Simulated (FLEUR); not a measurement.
**NiO2 under changes of volume**

One of the cells (10.348 Å³/atom); the others are scaled copies at fixed shape and fractional positions:

```
Ni O
1.0
     2.43770   -1.40705    0.00000
     2.43770    1.40705    0.00000
    -1.60732    0.00000    4.52531
Ni O
1 2
Direct
  0.00000 0.00000 0.00000
  0.26200 0.26200 0.76900
  0.73800 0.73800 0.23100
```

```yaml
Program: FLEUR MaX-R8.1 (later development tree)
Functional: LDA
Potentials_or_basis: all-electron
Basis: FLAPW
Kmax: 5.3 1/bohr
k_mesh: 11 × 11 × 6
Occupations: fermi-dirac, width 0.05 eV
Spin: collinear spin, ferromagnetic start
Starting_moments: "[1.0, 0.0, 0.0] μB"
```

```csv
volume (Å³/atom),energy over the lowest point (meV/atom),gap on the mesh (eV)
9.727,0.00,0.66
9.934,20.90,0.64
10.348,75.28,0.61
10.762,143.02,0.58
10.969,?,?
```

**Question.** What does the run at 10.969 Å³/atom give?

**Answer.** Energy over the lowest point 180.90 meV/atom; gap on the mesh 0.56 eV.

Worked out: A Birch-Murnaghan fit of order 2 (a polynomial in V^(-2/3)) to the other rows has no minimum within the range. It gives 181.12 meV/atom at 10.969 Å³/atom, against the run's 180.90. A straight line through the other rows of the gap, of slope -0.78 eV per unit of ln V, extrapolates to 0.56 eV, against the run's 0.56.

Energies are extrapolated to zero smearing.

Caveats: an odd mesh through Γ misses points on the zone boundary, where band edges often lie.

Timing: 5 timed runs behind this (LDA equation of state; inputs of 3 atoms) needed 7.4 to 9.4 min of wall time each (median 7.9 min), on one thread of AMD EPYC 9R45 (Zen 5). Launch command: `inpgen -f crystal.txt -profile fastHighL; fleur_MPI`. The hosts were shared, so the times are rough.
